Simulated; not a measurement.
Runs of the program on NbAl3. Symmetry: I4/mmm, No. 139, tetragonal system. Conventional cell: a = 3.834 Å, b = 3.834 Å, c = 8.585 Å, α = 90.00°, β = 90.00°, γ = 90.00°. Nb (site symmetry 4/mmm) is surrounded by 12 Al at 2.71 to 2.88 Å. Al (site symmetry -4m2) is surrounded by 8 Al at 2.71 to 2.88 Å and 4 Nb at 2.88 Å. Al (site symmetry 4/mmm) has 4 Nb at 2.71 Å and 8 Al at 2.88 Å as nearest neighbours. The cell comes from a database or a generator and needn't be the stable form of this composition.

```csv
task,level,cutoff (eV),points for each segment of the path,gap on the mesh (eV),pressure (GPa)
band structure,HSE06,420,4,none,-0.4
band structure,HSE03,420,4,none,-0.1
single point,r2SCANh,500,-,none,(a)
single point,HF,420,-,none,(c)
single point,B3LYP,420,-,0.37,2.6
single point,PBEsol0,420,-,none,-2.7
band structure,HSEsol,420,4,none,-2.4
single point,PBE0,420,-,none,(b)
```

Alike in all rows: potentials or basis built-in PAW; no spin polarisation; cell as given; k mesh 5 × 5 × 5; smearing fermi-dirac 0.05 eV; the mesh is coarse, so values aren't converged.

**Question.** Estimate the missing entries.

**Answer.** (a) -0.8; (b) -0.6; (c) 5.1.

Caveats: all runs use coarse meshes; the PAW data sets come from PBE, with cores solved anew for the run's functional, which leaves a small shift of forces and pressure; the thresholds are loose for stress; odd divisions of the mesh miss points on the zone boundary, where band edges often lie, so the gap on the mesh can be too wide (some runs).

A k mesh can miss the band edges, and the runs leave out spin-orbit coupling on Nb.

A gap of «none» marks a metal or a gap under the smearing width.

Run times: 8 timed runs behind this (inputs of 4 atoms) took 15 s to 1.9 min of wall time each (median 31 s), on one NVIDIA H100 GPU, with 2 threads of AMD EPYC 7R13 (Zen 3). Of these: PBEsol0 single point, 15 s; PBE0 single point, 21 s; r2SCANh single point, 30 s; B3LYP single point, 32 s; HSE06 band structure, 87 s; HSEsol band structure, 1.9 min. The times give a sense of scale, and aren't a controlled comparison. The hosts were shared, so the times are rough. The program was a development build.
